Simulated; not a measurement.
Bi: stiffness from a series of strains

```yaml
crystal:
  lattice:
    - [3.33628, -3.05540, 0.00000]
    - [3.33628, 3.05540, 0.00000]
    - [-1.15098, 0.00000, 3.09291]
  atoms:
    - { symbol: Bi, position: [0.25180, 0.25180, 0.14900] }
    - { symbol: Bi, position: [0.74820, 0.74820, 0.85100] }
```

Atoms are numbered in the order listed.

Structure: COD 8100521, as refined from experiment and not relaxed.

No spin–orbit coupling, which matters for the heavy atoms here.

Level of theory: DFT, PBE, all-electron LAPW, scalar-relativistic.

Sampling and basis: a Γ-centred 8×8×11 k mesh, Fermi–Dirac smearing of 0.05 eV, basis error target 0.25 meV/atom, no spin polarisation.

The strain is applied along the Cartesian axes of the cell as listed (the other components stay zero). Fractional coordinates are held (clamped ions).

σ is the change of stress from the unstrained cell, whose pressure is 4.09 GPa (positive in compression); in σ tension is positive, so slopes are stress–strain coefficients at that pressure. In a metal the k mesh adds noise.

Only quantities that a quadratic follows smoothly over the whole series are listed; rougher ones are left out.

```tsv
εzz	σzz (GPa)	σxx (GPa)
-0.0300	-3.69	-1.62
-0.0200	-2.41	-1.01
-0.0100	-1.18	-0.47
0.0000	0.00	0.00
0.0100	1.09	0.44
0.0300	3.02	1.29
```

(1) Fit the series and read off the stiffness at zero strain.

(2) One run, at εzz = 0.0200, is withheld. Predict its row.

## Answers

(1) Least-squares fits y = p0 + p1 x + p2 x² to the rows give σzz (GPa): p1 = 112, p2 = -370; σxx (GPa): p1 = 48, p2 = -190. So C33 = 112 GPa and C13 = 48 GPa, for these axes.

(2) The fits give 2.09, 0.89; the run gave 2.09, 0.87.

Run times: 7 timed runs behind this (inputs of 2 atoms) took 84 s to 2.5 min of wall time each (median 1.7 min), on one thread of Intel Xeon Platinum 8375C (Ice Lake), where recorded. Launch command of the longest: `dft run input.yaml --threads 1 --pin off --max-ram 2048MiB --backend cpu --events-out ev --progress --plain --runs-dir out`. Some hosts were shared, so the times are rough. The program was a development build.
